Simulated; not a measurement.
Structures of YOF: which is lowest?

Plane-wave DFT with scalar-relativistic PAW potentials, cutoff 420 eV, Γ-centred meshes chosen by cell and gap, Gaussian smearing with energies taken to zero width. Every cell was relaxed (cell and atoms) in a run of its own, within the symmetry of its start. Functional: LDA.

Relaxed structures (starts from databases or built by putting these elements on another compound's sites):
A. R-3m, 6 atoms in the computed cell, a = 3.738 Å, c = 18.574 Å; sites (symmetry × multiplicity) Y 3m × 6, O 3m × 6, F 3m × 6; start: database
B. P4/nmm, 6 atoms in the computed cell, a = 3.771 Å, c = 5.355 Å; sites (symmetry × multiplicity) Y 4mm × 2, O -4m2 × 2, F -4m2 × 2; start: database

Rank them by energy. Could pressure change the order?

| structure | group | E − E(lowest) (meV/atom) | V (Å³/atom) | gap on mesh (eV) |
| --- | --- | --- | --- | --- |
| A | R-3m | 0.0 | 12.48 | 4.96 |
| B | P4/nmm | 18.2 | 12.69 | 5.07 |

A is lowest, 18 meV/atom under B. The lowest is also the densest of these, so pressure wouldn't bring one of the others in at first order. Other structures may lie lower than all of these, and vibrations aren't counted.

Cost: of two timed runs behind this (LDA cell relaxation; inputs of 6 atoms), the shorter took 8.2 s of wall time and the longer 15 s, on 2 threads of Arm Neoverse V2 or Intel Xeon Platinum 8488C (Sapphire Rapids). The hosts were shared, so the times are rough. The program was a development build.
